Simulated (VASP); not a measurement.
NbRu:

```
CELL_PARAMETERS angstrom
3.00000 0.00000 0.00000
0.00000 3.00000 0.00000
0.00000 0.00000 3.38000
ATOMIC_POSITIONS crystal
Ru 0.50000 0.50000 0.50000
Nb 0.00000 0.00000 0.00000
```

| Item | Value |
| --- | --- |
| Program | VASP 6.6.1 |
| Task | relaxation of cell and atoms |
| Functional | r2SCAN |
| Dispersion | D3(BJ) |
| Potentials or basis | VASP PAW PBE potentials, release 64 (Ru_pv, Nb_sv) |
| Cutoff | 600 eV |
| k mesh | 9 × 9 × 8 |
| Occupations | fermi-dirac, width 0.05 eV |
| Spin | no spin polarisation |

At the start: pressure 6.8 GPa; volume 15.21 Å³/atom.

Task: How do energy, volume and symmetry change on relaxing?

Result: Over 10 steps the energy falls by 10.3 meV/atom and the volume is 15.59 Å³/atom (+2.5 %); space group P4/mmm (No. 123, to 0.05 Å).

The path:
```
step  energy change (eV)  largest force (eV/Å)  pressure (GPa)  volume (Å³)
   1              0.0000                0.0000            6.76        30.42
   2              0.0847                0.0000          -14.81        33.33
   3             -0.0177                0.0000           -0.48        31.25
   4             -0.0177                0.0000           -0.32        31.23
   5             -0.0205                0.0000           -0.18        31.21
   6             -0.0207                0.0000           -0.13        31.20
   7             -0.0207                0.0000           -0.11        31.20
   8             -0.0207                0.0000           -0.11        31.20
   9             -0.0207                0.0000            0.23        31.16
  10             -0.0207                0.0000            0.01        31.18
```

Final structure:
```cif
data_structure
_symmetry_space_group_name_H-M 'P 1'
_symmetry_Int_Tables_number 1
_cell_length_a 3.0457
_cell_length_b 3.0457
_cell_length_c 3.3618
_cell_angle_alpha 90.000
_cell_angle_beta 90.000
_cell_angle_gamma 90.000
_cell_volume 31.18
loop_
_atom_site_label
_atom_site_type_symbol
_atom_site_fract_x
_atom_site_fract_y
_atom_site_fract_z
_atom_site_occupancy
Ru1 Ru 0.50000 0.50000 0.50000 1
Nb1 Nb 0.00000 0.00000 0.00000 1
```

Caveat: the PAW data sets were made with another functional, which shifts forces and pressure a little; pairwise dispersion overbinds metals, which lowers pressure and volume.

The r2SCAN+D3(BJ) cell relaxation behind this (2 atoms in its input) took 9 min (wall time) on one MPI rank of Intel Xeon Platinum 8488C (Sapphire Rapids). The command was `mpirun -np 1 vasp_std > vasp.out`. The host was shared, so the time is rough.
